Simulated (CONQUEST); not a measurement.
**InAs under changes of volume**

One of the cells (28.529 Å³/atom); the others are scaled copies at fixed shape and fractional positions:

```
CELL_PARAMETERS angstrom
4.31140 0.00000 0.00000
0.00000 7.08879 0.00000
0.00000 0.00000 7.46756
ATOMIC_POSITIONS crystal
In 0.00000 0.00059 0.66667
In 0.50000 0.00059 0.16667
In 0.00000 0.50059 0.33333
In 0.50000 0.50059 0.83333
As 0.00000 0.37491 0.66667
As 0.50000 0.37491 0.16667
As 0.00000 0.87491 0.33333
As 0.50000 0.87491 0.83333
```

Measurements of this composition are mostly on another form, of space group No. 216.

- Program: CONQUEST 1.3
- Functional: PBE
- Potentials or basis: PseudoDojo NC PBE, SZ, grid of 48 × 72 × 72 points
- k mesh: 6 × 4 × 4
- Occupations: fermi-dirac, width 0.05 eV
- Spin: no spin polarisation

```csv
volume (Å³/atom),energy over the lowest point (meV/atom),pressure (GPa),largest force (eV/Å)
26.817,116.73,9.8,0.047
27.387,84.94,8.1,0.042
27.958,58.73,6.7,0.034
28.529,37.63,5.2,0.033
29.099,?,?,?
29.670,8.69,2.9,0.024
30.240,0.00,2.0,0.018
```

Task: What does the run at 29.099 Å³/atom give?

Result: Energy over the lowest point 21.16 meV/atom; pressure 4.1 GPa; largest force 0.029 eV/Å.

Worked out: A Birch-Murnaghan fit of order 3 (a polynomial in V^(-2/3)) to the other rows has no minimum within the range. It gives 21.11 meV/atom at 29.099 Å³/atom, against the run's 21.16, and -dE/dV = 4.0 GPa, against 4.1.

Energies are extrapolated to zero smearing.

Caveats: the atomic basis is small; the basis of atomic orbitals isn't converged, which shifts pressures, moduli and gaps.

Run times: 7 timed runs behind this (PBE equation of state) needed 34 to 38 s of wall time each (median 36 s), on one thread of Intel Xeon Platinum 8488C (Sapphire Rapids). Launch command: `Conquest`. The hosts were shared with other jobs, which can slow a run.
